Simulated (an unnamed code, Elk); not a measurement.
# How settings move the results for TiPd

```xyz
2
Lattice="3.1758 0.0000 0.0000 0.0000 3.1758 0.0000 0.0000 0.0000 3.1758" Properties=species:S:1:pos:R:3 pbc="T T T"
Ti    1.5879    1.5879    1.5879
Pd    0.0000    0.0000    0.0000
```

Atom numbers follow the list: Ti1, Pd2.

Structure from Materials Project entry mp-11546 (possibly hypothetical), not relaxed further.

Spin polarisation is left out, and whether a magnetic state lies lower isn't shown here.

Sphere radii of the base run: Ti 2.30, Pd 2.49 bohr.

All numbers below come from DFT, PBE, all-electron APW+lo, Dirac cores, scalar-relativistic bands in Elk 11.2.3 with local patches.

Settings: a Γ-centred 10×10×10 k mesh, Fermi–Dirac smearing of 0.0272 eV, R·Kmax = 8 on the mean sphere radius, lmax = 10, no spin polarisation; the unnamed code's LAPW agrees with Elk's plain run of this crystal in finding no gap (where the two part, Elk's levels and gaps are left out). One setting is then changed at a time.

The energy still moves near the base value, so the base itself isn't converged in absolute energy; differences converge sooner.

```json
{"rgkmax": "8.0 (base)", "free energy less the base's (meV/atom)": "0.0", "Ti1 1s below the Fermi level (eV)": "4863.05", "charge in the sphere of Ti1 (e)": "20.048", "loops": "21", "basis size at Γ": "183"}
{"rgkmax": "4", "free energy less the base's (meV/atom)": "7724", "Ti1 1s below the Fermi level (eV)": "4863.50", "charge in the sphere of Ti1 (e)": "19.884", "loops": "19", "basis size at Γ": "55"}
{"rgkmax": "7", "free energy less the base's (meV/atom)": "156", "Ti1 1s below the Fermi level (eV)": "4863.08", "charge in the sphere of Ti1 (e)": "20.038", "loops": "21", "basis size at Γ": "117"}
{"rgkmax": "6.5", "free energy less the base's (meV/atom)": "385", "Ti1 1s below the Fermi level (eV)": "4863.12", "charge in the sphere of Ti1 (e)": "20.025", "loops": "21", "basis size at Γ": "117"}
```

Wall times with 2 atoms in the input: unnamed code, 29 s, on one thread of Arm Neoverse V2 (where recorded). Time covers all that its run computed. Some hosts were shared with other jobs. The unnamed code was a development build.
